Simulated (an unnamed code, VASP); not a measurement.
SnSe in VASP and in the unnamed code

Contents of INCAR:

```
PREC = Accurate
ENCUT = 500
EDIFF = 1E-6
ISMEAR = 0
SIGMA = 0.01
LREAL = F
LASPH = T
NELM = 80
ALGO = Normal
ISIF = 2
LWAVE = F
LCHARG = T
LNONCOLLINEAR = T
MAGMOM = 0 0 0 0 0 0
LORBIT = 11
LSORBIT = T
GGA_COMPAT = F
METAGGA = R2SCAN
LMIXTAU = T
IVDW = 12
VDW_S6 = 1.0
VDW_S8 = 0.78981345
VDW_A1 = 0.49484001
VDW_A2 = 5.73083694
LVHAR = T
```

KPOINTS

```
Automatic mesh
0
Gamma
  6 6 6
```

Contents of POSCAR:

```
SnSe
1.0
    0.0000000000      3.0100000000      3.0100000000
    3.0100000000      0.0000000000      3.0100000000
    3.0100000000      3.0100000000      0.0000000000
Sn Se
1 1
Cartesian
    0.0000000000      0.0000000000      0.0000000000
    3.0100000000      3.0100000000      3.0100000000
```

Contents of input.yaml:

```yaml
crystal:
  lattice:
    - [0.0, 3.01, 3.01]
    - [3.01, 0.0, 3.01]
    - [3.01, 3.01, 0.0]
  atoms:
    - { symbol: Sn, position: [0.0, 0.0, 0.0] }
    - { symbol: Se, position: [0.5, 0.5, 0.5] }
hamiltonian:
  xc: r2scan
  pseudopotentials: { kind: paw_fr }
  dispersion: d3bj
magnetization:
  noncollinear: true
  spin_orbit: true
kpoints:
  mp_grid: { grid: [6, 6, 6] }
scf:
  occupations: { method: gaussian, width: 0.01 }
output:
  forces: true
  stress: true
  eigenvalues: true
  bader: true
  populations: true
```

Measurements of this composition are mostly on another form, of space group No. 62.

Alike in both runs: task atomic charges; functional r2SCAN; dispersion D3(BJ); k mesh 6 × 6 × 6; occupations gaussian, width 0.01 eV; spin-orbit coupling, no magnetisation.

```csv
,VASP,unnamed code
version,VASP 6.6.1,unnamed code
potentials or method,"VASP PAW PBE potentials, release 64 (Sn, Se)",unnamed-code PAW
plane-wave cutoff (eV),500,500
valence electrons in the cell,10,30
```

|  | VASP | unnamed code | unnamed code less VASP |
| --- | --- | --- | --- |
| gap on the k mesh at the Fermi level (eV) | 0.51 | 0.51 | +0.009 |
| least direct gap on the mesh (eV) | 0.51 | 0.51 | +0.009 |
| pressure (GPa) | -1.7 | -1.5 | +0.26 |
| dispersion energy (meV/atom) | -165.7 | -165.8 | -0.09 |

The two sets of potentials don't hold the same shells in valence.

Caveats: the PAW data sets were made with another functional, which shifts forces and pressure a little (VASP); the PAW data sets come from PBE, with cores solved anew for the run's functional, which leaves a small shift of forces and pressure (unnamed code); the dispersion damping was fitted for another functional or another form of the correction (unnamed code).

Time and hardware:

|  | VASP | unnamed code |
| --- | --- | --- |
| wall time | not given | 18 s |
| run on | 1 core | 2 threads |
| processor | Intel Xeon 6975P-C (Granite Rapids) | Arm Neoverse V1 |
| launch command | `mpirun -np 1 vasp_ncl > vasp.out` | `dft run input.yaml --threads 2 --pin off --max-ram 5632MiB --backend cpu --events-out ev --progress --plain --runs-dir out` |

Each run was timed once on a host shared with other jobs, which can slow it. A time includes anything else that the run computed. The unnamed code was a development build.
